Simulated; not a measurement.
Input and command of a plane-wave DFT calculation:

```yaml
crystal:
  lattice:
    - [3.9468269143, 0.0, 0.0]
    - [0.0, 3.9468269143, 0.0]
    - [0.0, 0.0, 3.9468269143]
  atoms:
    - { symbol: Ba, position: [0.0, 0.0, 0.0] }
    - { symbol: Fe, position: [0.5, 0.5, 0.5], spin: 3.03 }
    - { symbol: O, position: [0.5, 0.5, 0.0], spin: 0.17 }
    - { symbol: O, position: [0.0, 0.5, 0.5], spin: 0.17 }
    - { symbol: O, position: [0.5, 0.0, 0.5], spin: 0.17 }
basis:
  ecutwfc: 420
kpoints:
  mp_grid: { grid: [10, 10, 10] }
hamiltonian:
  xc: pbe
  dispersion: d3bj
scf:
  occupations: { method: gaussian, width: 0.1 }
output:
  forces: true
  stress: true
  eigenvalues: true
  populations: true
magnetization:
  spin_polarized: true
relax:
  adjacent_minimum: "off"
  f_tol: 0.005
  max_steps: 50
  cell: { stress_tol: 0.05 }
```

```bash
dft run input.yaml --threads 2 --pin off --max-ram 5120MiB --backend cpu --events-out ev --progress --plain --runs-dir out
```

Processor: Arm Neoverse V2, 2 threads, on a host shared with other jobs.

Question: Estimate time, memory and problem size.

Answer: About 46 s on 2 threads of Arm Neoverse V2, on a shared host, peak memory 0.47 GiB. It solves 29 bands at 56 k points (the mesh reduced by the symmetry that the task leaves, which can be less than the crystal's) with about 1189 plane waves (on the last cell), in 56 SCF iterations over 6 ionic steps.
